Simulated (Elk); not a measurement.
# Compton profiles of Zn (P6_3/mmc)

```yaml
crystal:
  lattice:
    - [2.67000, 0.00000, 0.00000]
    - [-1.33500, 2.31229, 0.00000]
    - [0.00000, 0.00000, 4.96600]
  atoms:
    - { symbol: Zn, position: [0.33333, 0.66667, 0.25000] }
    - { symbol: Zn, position: [0.66667, 0.33333, 0.75000] }
```

The conventional cell has a = 2.670 Å, b = 2.670 Å, c = 4.966 Å, α = 90.00°, β = 90.00°, γ = 120.00°. Around Zn (atom 1) lie 12 Zn at 2.67 to 2.92 Å.

Unless marked otherwise, the numbers come from LDA, all-electron APW+lo in Elk 11.2.3 with local patches, scalar-relativistic. k mesh 12×12×6, Fermi-Dirac smearing of 0.027 eV, RKmax 7.5. Cell and positions are as listed in the database, not relaxed.

The momentum density of the 36 electrons in bands (cores left out) is summed up to 8 bohr⁻¹ and integrated over planes: J(p) = ∬ ρ(p) d²p⊥, in electrons a cell per bohr⁻¹, impulse approximation, no correlation correction.

**Question.** What are the directional profiles (Cartesian directions)?

**Answer.** 

```json
{"p (bohr⁻¹)": "0.00", "J[x]": "8.842", "J[y]": "8.818", "J[z]": "8.777"}
{"p (bohr⁻¹)": "0.25", "J[x]": "8.551", "J[y]": "8.500", "J[z]": "8.431"}
{"p (bohr⁻¹)": "0.50", "J[x]": "7.639", "J[y]": "7.721", "J[z]": "7.658"}
{"p (bohr⁻¹)": "0.75", "J[x]": "6.134", "J[y]": "6.094", "J[z]": "6.173"}
{"p (bohr⁻¹)": "1.00", "J[x]": "5.332", "J[y]": "5.326", "J[z]": "5.305"}
{"p (bohr⁻¹)": "1.25", "J[x]": "4.976", "J[y]": "4.945", "J[z]": "4.948"}
{"p (bohr⁻¹)": "1.50", "J[x]": "4.535", "J[y]": "4.497", "J[z]": "4.511"}
{"p (bohr⁻¹)": "1.75", "J[x]": "4.025", "J[y]": "4.044", "J[z]": "4.043"}
{"p (bohr⁻¹)": "2.00", "J[x]": "3.498", "J[y]": "3.555", "J[z]": "3.572"}
{"p (bohr⁻¹)": "2.25", "J[x]": "3.050", "J[y]": "3.055", "J[z]": "3.073"}
{"p (bohr⁻¹)": "2.50", "J[x]": "2.645", "J[y]": "2.630", "J[z]": "2.642"}
{"p (bohr⁻¹)": "2.75", "J[x]": "2.247", "J[y]": "2.224", "J[z]": "2.222"}
{"p (bohr⁻¹)": "3.00", "J[x]": "1.866", "J[y]": "1.846", "J[z]": "1.855"}
{"p (bohr⁻¹)": "3.25", "J[x]": "1.524", "J[y]": "1.545", "J[z]": "1.550"}
{"p (bohr⁻¹)": "3.50", "J[x]": "1.260", "J[y]": "1.277", "J[z]": "1.272"}
{"p (bohr⁻¹)": "3.75", "J[x]": "1.050", "J[y]": "1.044", "J[z]": "1.051"}
{"p (bohr⁻¹)": "4.00", "J[x]": "0.864", "J[y]": "0.859", "J[z]": "0.861"}
```

**Question.** How many electrons have |p| along the first direction under 4 bohr⁻¹?

**Answer.** Twice the area under J[x] is 31.59 (the cutoff trims the planes, and the coarse grid in p adds an error of a per cent or so) of 36; the rest lies at higher momentum, in the tails that orthogonality to the cores and any tightly bound shells give, or beyond the cutoff.

Keep in mind: an audit marked the listed cell as up to 0.3 per cent off later refinements; this read-out of Elk was held against a second program or published values on a few crystals only; momentum cutoff trims the tails of tight shells; anisotropy of a metal carries mesh noise.

The Elk run behind this (2 atoms in its input, one SCF iteration) took 83 s of wall time on one thread of Arm Neoverse V1. Launch command: `OMP_NUM_THREADS=1 elk`. The host was shared with other jobs, which can slow a run.
